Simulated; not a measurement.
# AlCl3: a relaxation

Aim: for AlCl3, find the bulk's equilibrium cell.

Computed with an electronic-structure code (DFT PBE, scalar-relativistic, plane waves, PAW, unless a step's input says otherwise).

**What is known from experiment.**

At ordinary pressure, solid AlCl₃ is a layered monoclinic crystal (space group C2/m) with six-coordinate aluminium. The values below are for the bulk crystal and probably belong to this phase. All are compiled values from reference works, so they serve as general checks rather than fine tests.

Heat-capacity and entropy data describe the crystal near room temperature. The compiled standard heat capacity is 21.95 cal/(K mol) at 298.15 K [1]. The standard entropy at the same temperature is given as 26.45 cal/(K mol) [1] and as 110.7 J/(mol K) [2], which are the same value in different units. Another compilation gives 109.3 J/(mol K) [3], lower by 1.4 J/(mol K).

Sublimation data give the enthalpy of turning the crystal into Al₂Cl₆ vapour, per mole of dimer. Old compiled values are 26.5 kcal/mol at the triple point, 465 K [4], 26.7 kcal/mol at 453.3 K [4], and 26.75 kcal/mol at 453.35 K for sublimation at 1 atm [5]. A further compilation lists 111.8 kJ/mol at 433.15 K [6]. This enthalpy agrees with the others after conversion, but the temperature is doubtful, as the sublimation point is usually put at about 180 °C.

The matching calculated quantity is the energy of one Al₂Cl₆ molecule minus that of two formula units of crystal. It is not the binding energy between layers, because aluminium becomes four-coordinate in the dimer, and a monomer reference would add the cost of splitting the dimer.

Sources

[1] a printed reference work, on thermochemical data of aluminum inorganic compounds
[2] a printed reference work, on standard enthalpies of formation and entropies
[3] a printed reference work, on standard thermodynamic properties of chemical substances
[4] a printed reference work, on phase transition enthalpies of elements and compounds
[5] a printed reference work, on heats of fusion and vaporization of inorganic substances
[6] a printed reference work, on latent heats of intermetallic and metallurgical compounds

The runs below aren't set against these values.

**1. The system as given**

Symmetry: C2/m, No. 12, monoclinic system. Conventional cell: a = 5.914 Å, b = 10.234 Å, c = 6.148 Å, α = 90.00°, β = 108.25°, γ = 90.00°. Around Al (site symmetry 2) lie 6 Cl at 2.31 Å. Cl (site symmetry 1) has 2 Al at 2.31 Å as nearest neighbours. Around Cl (site symmetry m) lie 2 Al at 2.31 Å.

Structure file:

```
Al Cl
1.0
     2.95700   -5.11700    0.00000
     2.95700    5.11700    0.00000
    -1.92533    0.00000    5.83875
Al Cl
2 6
Direct
  0.83380 0.16620 0.00000
  0.16620 0.83380 0.00000
  0.06951 0.42689 0.77520
  0.57311 0.93049 0.22480
  0.93049 0.57311 0.22480
  0.42689 0.06951 0.77520
  0.21470 0.21470 0.22630
  0.78530 0.78530 0.77370
```

The structure comes from the Crystallography Open Database.

**2. Probe: one point at the start**

Input file input.yaml:

```yaml
crystal:
  lattice:
    - [2.957, -5.117, 0.0]
    - [2.957, 5.117, 0.0]
    - [-1.92533, 0.0, 5.83875]
  atoms:
    - { symbol: Al, position: [0.8338, 0.1662, 0.0] }
    - { symbol: Al, position: [0.1662, 0.8338, 0.0] }
    - { symbol: Cl, position: [0.06951, 0.42689, 0.7752] }
    - { symbol: Cl, position: [0.57311, 0.93049, 0.2248] }
    - { symbol: Cl, position: [0.93049, 0.57311, 0.2248] }
    - { symbol: Cl, position: [0.42689, 0.06951, 0.7752] }
    - { symbol: Cl, position: [0.2147, 0.2147, 0.2263] }
    - { symbol: Cl, position: [0.7853, 0.7853, 0.7737] }
basis:
  ecutwfc: 420
kpoints:
  mp_grid: { grid: [4, 4, 4] }
hamiltonian:
  xc: pbe
scf:
  occupations: { method: gaussian, width: 0.1 }
output:
  forces: true
  stress: true
  eigenvalues: true
```

Launch:

```console
$ dft run input.yaml --threads 1 --pin off --max-ram 2560MiB --backend cpu --events-out ev --progress --plain --runs-dir out
```

Log, cut to the lines that bear on the results:

```text
[...]
SCF converged after 6 iterations
Free energy (F): -7563.978506 eV
[...]
E sigma→0 (E₀):  -7563.978506 eV
Fermi energy:    4.800260 eV
[...]
--- Forces (eV/Å), atoms counted from 1 ---
  atom   1  Al     0.00000000     0.05418387    -0.00000000
  atom   2  Al     0.00000000    -0.05418387     0.00000000
  atom   3  Cl     0.05427795    -0.08729283    -0.20369476
  atom   4  Cl    -0.05427795    -0.08729283     0.20369476
  atom   5  Cl    -0.05427795     0.08729283     0.20369476
  atom   6  Cl     0.05427795     0.08729283    -0.20369476
  atom   7  Cl     0.12631666    -0.00000000     0.24828132
  atom   8  Cl    -0.12631666     0.00000000    -0.24828132
[...]
--- Stress (GPa, compression-positive) ---
        2.927470      -0.000000       0.040939
       -0.000000       3.019853      -0.000000
        0.040941      -0.000000       3.266199
  P = ⅓ Tr σ = 3.0712 GPa (30.712 kbar)
--- Band table (eV; the first three rows and the last of 24) ---
[...]
```

It took 7.6 s on 1 thread of Intel Xeon Platinum 8488C (Sapphire Rapids), shared host; peak memory 0.46 GiB.

From the probe: pressure 3.1 GPa, largest force 0.28 eV/Å, gap on this mesh 5.24 eV. The gap decides the next run's mesh: 6×6×4 points and a smearing of 0.02 eV.

[end of part 1 of 3]
